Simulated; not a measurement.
A plane-wave DFT run (scalar-relativistic PAW potentials unless the input names others): input and command.

```yaml
crystal:
  lattice:
    - [3.560232814, 0.0, 0.0]
    - [-1.780116407, 3.0832520603, 0.0]
    - [0.0, 0.0, 17.52405782]
  atoms:
    - { symbol: Te, position: [0.3082708134, 0.6483196287, 0.89785545] }
    - { symbol: Te, position: [0.3333333333, 0.6666666667, 0.10214455] }
    - { symbol: Mo, position: [0.0, 0.0, 0.0] }
basis:
  ecutwfc: 420
kpoints:
  mp_grid: { grid: [12, 12, 2] }
hamiltonian:
  xc: lda
scf:
  occupations: { method: gaussian, width: 0.05 }
  max_iter: 1
output:
  forces: true
  eigenvalues: true
  stress: true
```

```bash
dft run input.yaml --threads 2 --pin off --max-ram 5120MiB --backend cpu --events-out ev --progress --plain --runs-dir out
```

Abridged log:
```
Basis set: ecut = 420 eV, 3701 PW (Γ)
Bands: 28, of which v1, the nominal top of the filled ones, is band 23 counted from 1 (22 counted from 0)
Symmetry: 1 space group operations
k-points: 148 of 288 (time reversal used)
SCF iter   1: F=—  HF=-18497.885913 eV  |F-HF|=—  |Δ(HF+E_count)|=         —  Δρ=4.59e-3  dr2=1.93e-2  ethr=1.77e-3  ⟨swp⟩=6.0  Hψ=47043  notcnv=0
```

What should be changed?

The fault is too few SCF iterations (scf.max_iter: not typed → 1, the first being the value of the sound run). Setting it back cures it. The log, from which this was withheld above, says: «Error: did not converge after 1 iterations: dr2 = 1.93e-2 (threshold 1.00e-7), under the density mixer `msr1`, which `scf.mixing.algorithm: auto` chose by the deck's other keys (type `scf.mixing.algorithm: msr1` to keep it); raise `scf.max_iter`, which need not help a stalled SCF, or adjust the mixing (`scf.mixing`) or, under a smearing, its width (`scf.occupations.width` …» The run stopped without converging. A reference run from the same start on usual settings converged with pressure -1.75 GPa, largest force 0.622 eV/Å, gap on the mesh 1.04 eV.

It took 13 s on 2 threads of Arm Neoverse V2, with other jobs on the host, peak memory 0.75 GiB.